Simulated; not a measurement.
NbAs2 (C2/m)

Theory: DFT r2SCAN, scalar-relativistic, plane waves, PAW.

Plane waves to 500 eV, a k mesh through Γ of 12×12×6 on the computed 6-atom cell and Gaussian smearing (0.10 eV); no spin polarisation.

The structure is relaxed at this level of theory with its symmetry kept. Whether it is the stable form of this composition wasn't checked.

```cif
data_structure
_symmetry_space_group_name_H-M 'P 1'
_symmetry_Int_Tables_number 1
_cell_length_a 4.9888
_cell_length_b 4.9888
_cell_length_c 7.8410
_cell_angle_alpha 117.530
_cell_angle_beta 117.530
_cell_angle_gamma 40.041
_cell_volume 109.30
loop_
_atom_site_label
_atom_site_type_symbol
_atom_site_fract_x
_atom_site_fract_y
_atom_site_fract_z
_atom_site_occupancy
Nb1 Nb 0.82436 0.86105 0.30348 1
Nb2 Nb 0.13895 0.17564 0.69652 1
As1 As 0.12232 0.15895 0.02862 1
As2 As 0.84105 0.87768 0.97138 1
As3 As 0.57648 0.61316 0.39492 1
As4 As 0.38684 0.42352 0.60508 1
```

```json
{
 "Space group": "C2/m (No. 12)",
 "Volume per atom": "18.22 Å³",
 "Formation energy from the elements' standard states (uncorrected)": "-0.606 eV/atom",
 "Generalised Kohn–Sham band gap": "none (metal)",
 "Density of states at the Fermi level": "0.16 states/eV per cell (so small that it hangs on the mesh: a semimetal, or crossings between mesh points)",
 "Löwdin character within 0.5 eV of the Fermi level": "Nb 4d 60 %, As 4p 35 %",
 "Bader charges (e)": "Nb (2 in the cell) 1.29, As (2 in the cell) -0.48, As (2 in the cell) -0.81"
}
```

Cost: 1 run of about 8.1 core-minutes, on Intel Xeon 6975P-C (Granite Rapids) (shared hosts).